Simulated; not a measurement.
How far is PAW off for GdTl₃?

```
CELL_PARAMETERS angstrom
4.69000 0.00000 0.00000
0.00000 4.69000 0.00000
0.00000 0.00000 4.69000
ATOMIC_POSITIONS crystal
Gd 0.00000 0.00000 0.00000
Tl 0.00000 0.50000 0.50000
Tl 0.50000 0.00000 0.50000
Tl 0.50000 0.50000 0.00000
```

Atom numbers follow the list: Gd1, Tl2, Tl3, Tl4.

The conventional cell has a = 4.690 Å, b = 4.690 Å, c = 4.690 Å, α = 90.00°, β = 90.00°, γ = 90.00°. Gd (atom 1) is surrounded by 12 Tl at 3.32 Å. Around Tl (atom 2) lie 4 Gd at 3.32 Å and 8 Tl at 3.32 Å.

The cell is COD entry 1523857, as deposited and not checked against the literature; nothing was relaxed.

Semilocal functionals without a Hubbard term describe localised f shells poorly; where the shell is localised, the real material differs.

The magnetic state is the one reached from the start moments; no search over orders was made, so it needn't be the ground state.

Spin–orbit coupling is left out, though it moves levels of the heavy atoms by tenths of an eV or more.

Levels of theory: DFT, PBE, PAW with the program's default frozen-core files, scalar-relativistic; DFT, PBE, all-electron PAW with datasets made for the crystal, scalar-relativistic; DFT, PBE, all-electron LAPW, scalar-relativistic.

For PAW: a Γ-centred 9×9×9 k mesh, Fermi–Dirac smearing of 0.08 eV, cutoff 420 eV, spin-polarised from start moments Gd1 7 μB. The crystal-made all-electron datasets (AE datasets) take a cutoff of 280 eV at this cell. LAPW targets a basis error of 0.5 meV/atom. The runs share mesh, smearing and spin set-up. Plane-wave (PAW) pressures include the program's estimate of the Pulay term.

Stress and pressure are positive in compression.

Levels count from the Fermi level.

| quantity | PAW | AE datasets | LAPW |
| --- | --- | --- | --- |
| pressure (GPa) | 4.08 | 4.09 | 4.09 |
| moment of the cell (μB) | 7.031 | 7.029 | 7.029 |
| highest filled spin-up level at M (eV) | -0.299 | -0.297 | -0.297 |
| lowest empty spin-up level at M (eV) | 1.178 | 1.179 | 1.179 |
| highest filled spin-up level at Γ (eV) | -1.246 | -1.246 | -1.246 |
| lowest empty spin-up level at Γ (eV) | 2.196 | 2.200 | 2.200 |
| highest filled spin-up level at R (eV) | -2.049 | -2.050 | -2.050 |
| lowest empty spin-up level at R (eV) | 2.482 | 2.482 | 2.482 |

Time and hardware: 3 timed runs behind this (inputs of 4 atoms) took 28 s to 2.1 min of wall time each, on one thread (processor not recorded). The program was a development build.
